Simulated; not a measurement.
Input and command of a calculation (plane waves; scalar-relativistic PAW potentials unless the input names others):

```yaml
crystal:
  lattice:
    - [-3.3325418861, 3.3325418861, 6.0507946601]
    - [3.3325418861, -3.3325418861, 6.0507946601]
    - [3.3325418861, 3.3325418861, -6.0507946601]
  atoms:
    - { symbol: Ta, position: [0.0060614772, 0.1852980325, 0.5] }
    - { symbol: Ta, position: [0.5060614772, 0.0060614772, 0.8207634447] }
    - { symbol: Ta, position: [0.1852980325, 0.6852980325, 0.1792365553] }
    - { symbol: Ta, position: [0.4939385228, 0.9939385228, 0.1792365553] }
    - { symbol: Ta, position: [0.6852980325, 0.5060614772, 0.5] }
    - { symbol: Ta, position: [0.9939385228, 0.8147019675, 0.5] }
    - { symbol: Ta, position: [0.3147019675, 0.4939385228, 0.5] }
    - { symbol: Ta, position: [0.8147019675, 0.3147019675, 0.8207634447] }
    - { symbol: Ta, position: [0.5, 0.5, 0.0] }
    - { symbol: Ta, position: [0.0, 0.0, 0.0] }
    - { symbol: Ge, position: [0.136599486, 0.636599486, 0.773198972] }
    - { symbol: Ge, position: [0.636599486, 0.863400514, 0.5] }
    - { symbol: Ge, position: [0.363400514, 0.136599486, 0.5] }
    - { symbol: Ge, position: [0.863400514, 0.363400514, 0.226801028] }
    - { symbol: Ge, position: [0.75, 0.75, 0.0] }
    - { symbol: Ge, position: [0.25, 0.25, 0.0] }
basis:
  ecutwfc: "600 eV"
kpoints:
  mp_grid: { grid: [8, 8, 8] }
hamiltonian:
  xc: pbe
scf:
  occupations: { method: gaussian, width: 0.1 }
output:
  forces: true
  eigenvalues: true
  stress: true
```

```bash
dft run input.yaml --threads 4 --pin off --max-ram 10240MiB --backend cpu --events-out ev --progress --plain --runs-dir out
```

Abridged log:
```
Pseudopotentials: kind: paw
Pseudopotential: Ta, paw, valence charge 13, recommended cutoff 420 eV (normal)
Pseudopotential: Ge, paw, valence charge 14, recommended cutoff 420 eV (normal)
Functional definition: PBE
Crystal: 16 atoms, lattice volume = 268.797 Å³
Basis set: ecut = 600 eV, 8981 PW (Γ), exchange–correlation on 128×128×128 points (8 copies of the dense FFT grid, shifted against one another)
Bands: 129, of which v1, the nominal top of the filled ones, is band 107 counted from 1 (106 counted from 0)
Symmetry: 16 space group operations
Space group: I4/mcm (ITA 140), of the structure as read, at distance tolerance 6.5e-5 Å
k-points: 59 of 512
Initial density: superposition of atomic densities (neutral atoms: chi_scale 0, normalization atom), corrected by the library's trained network
Initial wavefunctions: pseudopotential atomic-orbital guess
Functional: x = pbe(κ = 0.804, μ = 0.21951497), c = pbe(β = 0.06672455)
SCF iter   1: F=—  HF=-125098.274769 eV  |F-HF|=—  |Δ(HF+E_count)|=         —  Δρ=3.22e-3  dr2=6.49e-2  ethr=1.77e-3  ⟨swp⟩=5.9  Hψ=29331  notcnv=0  defer=3
SCF iter   2: F=—  HF=-125098.268827 eV  |F-HF|=—  |Δ(HF+E_count)|=   5.94e-3  Δρ=1.73e-3  dr2=1.62e-2  ethr=3.03e-5  ⟨swp⟩=1.1  Hψ=8794  notcnv=0  defer=5
SCF iter   3: F=—  HF=-125098.267011 eV  |F-HF|=—  |Δ(HF+E_count)|=   1.82e-3  Δρ=5.81e-4  dr2=2.90e-3  ethr=7.56e-6  ⟨swp⟩=2.0  Hψ=8645  notcnv=0  defer=5
SCF iter   4: F=—  HF=-125098.266500 eV  |F-HF|=—  |Δ(HF+E_count)|=   5.11e-4  Δρ=1.57e-4  dr2=8.14e-5  ethr=1.36e-6  ⟨swp⟩=2.0  Hψ=9283  notcnv=0  defer=5
SCF iter   5: F=—  HF=-125098.266522 eV  |F-HF|=—  |Δ(HF+E_count)|=   2.17e-5  Δρ=8.12e-5  dr2=1.63e-5  ethr=3.80e-8  ⟨swp⟩=2.0  Hψ=10812  notcnv=0  defer=5
SCF iter   6: F=—  HF=-125098.266519 eV  |F-HF|=—  |Δ(HF+E_count)|=   2.89e-6  Δρ=1.80e-5  dr2=1.14e-6  ethr=7.64e-9  ⟨swp⟩=2.0  Hψ=10814  notcnv=0  defer=5
SCF iter   7: F=-125098.266519 eV  HF=-125098.266519 eV  |F-HF|=5.45e-8  |Δ(HF+E_count)|=   1.10e-7  Δρ=3.53e-6  dr2=4.13e-8  ethr=4.67e-11  ⟨swp⟩=8.1  Hψ=35431  notcnv=0
SCF 1 converged in 7 iterations: F = -125098.266519 eV  dr2 = 4.13e-8
SCF converged after 7 iterations
Free energy (F): -125098.266519 eV
Harris-Foulkes:  -125098.266519 eV  (|F-HF|=5.45e-8)
Internal energy: -125098.234804 eV  (E = F + TS)
E sigma→0 (E₀):  -125098.250662 eV
Entropy (-TS):   -0.031715 eV (-1.982 meV/atom)
Fermi energy:    18.116429 eV
--- Forces (eV/Å), atoms counted from 1 ---
  atom   1  Ta     0.00367252    -0.00367252     0.00552921
  atom   2  Ta    -0.00367252    -0.00367252     0.00552921
  atom   3  Ta     0.00367252     0.00367252     0.00552921
  atom   4  Ta     0.00367252     0.00367252    -0.00552921
  atom   5  Ta    -0.00367252     0.00367252     0.00552921
  atom   6  Ta    -0.00367252     0.00367252    -0.00552921
  atom   7  Ta     0.00367252    -0.00367252    -0.00552921
  atom   8  Ta    -0.00367252    -0.00367252    -0.00552921
  atom   9  Ta     0.00000000     0.00000000     0.00000000
  atom  10  Ta     0.00000000     0.00000000     0.00000000
  atom  11  Ge    -0.00154571    -0.00154571     0.00000000
  atom  12  Ge     0.00154571    -0.00154571     0.00000000
  atom  13  Ge    -0.00154571     0.00154571     0.00000000
  atom  14  Ge     0.00154571     0.00154571     0.00000000
  atom  15  Ge     0.00000000     0.00000000     0.00000000
  atom  16  Ge     0.00000000     0.00000000     0.00000000
--- Stress (GPa, compression-positive) ---
       -0.011257       0.000000       0.000000
        0.000000      -0.011257       0.000000
        0.000000       0.000000       0.022635
  P = ⅓ Tr σ = 0.0000 GPa (0.000 kbar)
```

Apart from outputs, empty bands and the relaxation, which only the reference makes, the input differs from a reference run on usual settings in basis.ecutwfc: 420 → "600 eV". The reference, at the same geometry, ended its own course with pressure 0.00 GPa, largest force 0.008 eV/Å, no gap on the mesh. This run converged in 7 SCF iterations with an energy at zero smearing 0.99 meV/atom below the reference's, pressure 0.00 GPa, largest force 0.008 eV/Å, no gap on the mesh.

The run took 70 s on 4 threads of Intel(R) Xeon(R) Platinum 8259CL CPU @ 2.50GHz (Skylake/Cascade Lake) (shared host), peak memory 3 GiB.